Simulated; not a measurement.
Density of states of a Al3GaN4 cell (a crystal with Al and Ga atoms exchanged, relaxed), per eV and atom, broadened by Gaussian smearing of width 0.1 eV and averaged over bins of 0.4 eV, from 8 eV under the Fermi level at most up to where the solved bands end.

Computed with DFT PBE, scalar-relativistic, plane waves, PAW.

Cutoff 420 eV; k points 5×5×4 on the computed 16-atom cell (Γ-centred); Gaussian smearing, width 0.02 eV; no spin polarisation.

```xyz
16
Lattice="-5.0816 3.1498 -0.0008 5.0825 3.1512 0.0012 0.0018 -3.1509 -5.4582" Properties=species:S:1:pos:R:3 pbc="T T T"
Al   -2.5259    1.5768   -4.5438
Al    2.5327    1.5751   -4.5367
Al    0.0038    4.7216   -0.9030
Ga   -0.0071    1.5813   -0.8992
Al   -0.0063    0.0005   -3.6467
Al    0.0154    3.1533   -3.6418
Al    2.5463    3.1492   -1.8229
Ga   -2.5475    3.1548   -1.8270
N     0.5694   -0.0315   -1.8412
N     0.6282    3.1827   -1.8383
N     0.6427   -1.5707   -4.5028
N     0.6113    1.5743   -4.5420
N    -1.9712    1.5449   -0.8836
N     3.1676    1.6084   -0.8878
N    -1.9294   -0.0026   -3.6429
N     3.1821    0.0048   -3.6814
```

| E − E_F (eV) | total | N 2p | Al 3p | Al 3s | Ga 4p |
| --- | --- | --- | --- | --- | --- |
| -7.85 | 0.048 | 0.026 | 0.007 | 0.001 | 0.001 |
| -7.45 | 0.221 | 0.126 | 0.026 | 0.015 | 0.008 |
| -7.05 | 0.467 | 0.275 | 0.052 | 0.046 | 0.019 |
| -6.65 | 0.508 | 0.313 | 0.058 | 0.066 | 0.023 |
| -6.25 | 0.428 | 0.271 | 0.047 | 0.056 | 0.017 |
| -5.85 | 0.393 | 0.252 | 0.041 | 0.043 | 0.018 |
| -5.45 | 0.274 | 0.180 | 0.035 | 0.021 | 0.014 |
| -5.05 | 0.410 | 0.282 | 0.053 | 0.028 | 0.020 |
| -4.65 | 0.405 | 0.288 | 0.053 | 0.022 | 0.019 |
| -4.25 | 0.444 | 0.328 | 0.056 | 0.018 | 0.021 |
| -3.85 | 0.654 | 0.505 | 0.079 | 0.019 | 0.027 |
| -3.45 | 0.677 | 0.542 | 0.075 | 0.013 | 0.026 |
| -3.05 | 0.845 | 0.708 | 0.075 | 0.011 | 0.029 |
| -2.65 | 0.994 | 0.865 | 0.066 | 0.007 | 0.031 |
| -2.25 | 0.524 | 0.470 | 0.020 | 0.002 | 0.017 |
| -1.85 | 0.205 | 0.191 | 0.003 | 0.000 | 0.005 |
| -1.45 | 0.002 | 0.002 | 0.000 | 0.000 | 0.000 |
| -1.05 | 0.000 | 0.000 | 0.000 | 0.000 | 0.000 |
| -0.65 | 0.000 | 0.000 | 0.000 | 0.000 | 0.000 |
| -0.25 | 0.000 | 0.000 | 0.000 | 0.000 | 0.000 |
| 0.15 | 0.000 | 0.000 | 0.000 | 0.000 | 0.000 |
| 0.55 | 0.000 | 0.000 | 0.000 | 0.000 | 0.000 |
| 0.95 | 0.000 | 0.000 | 0.000 | 0.000 | 0.000 |
| 1.35 | 0.000 | 0.000 | 0.000 | 0.000 | 0.000 |
| 1.75 | 0.003 | 0.000 | 0.000 | 0.001 | 0.000 |
| 2.15 | 0.006 | 0.001 | 0.001 | 0.001 | 0.000 |
| 2.55 | 0.031 | 0.005 | 0.003 | 0.005 | 0.002 |
| 2.95 | 0.052 | 0.006 | 0.013 | 0.003 | 0.005 |
| 3.35 | 0.186 | 0.022 | 0.060 | 0.008 | 0.022 |

The columns after the total are the largest Löwdin projections on the valence shells of the potentials, so they needn't add up, and the weight of a shell that a potential lacks goes to other orbitals. The cell has a gap on the mesh of 3.35 eV.

An odd mesh misses points on the zone edge, so a gap read on it can be too wide.

Cost: 2 runs of about 2.4 core-minutes in all (earlier runs that led there not counted), on Arm Neoverse V1 (shared hosts).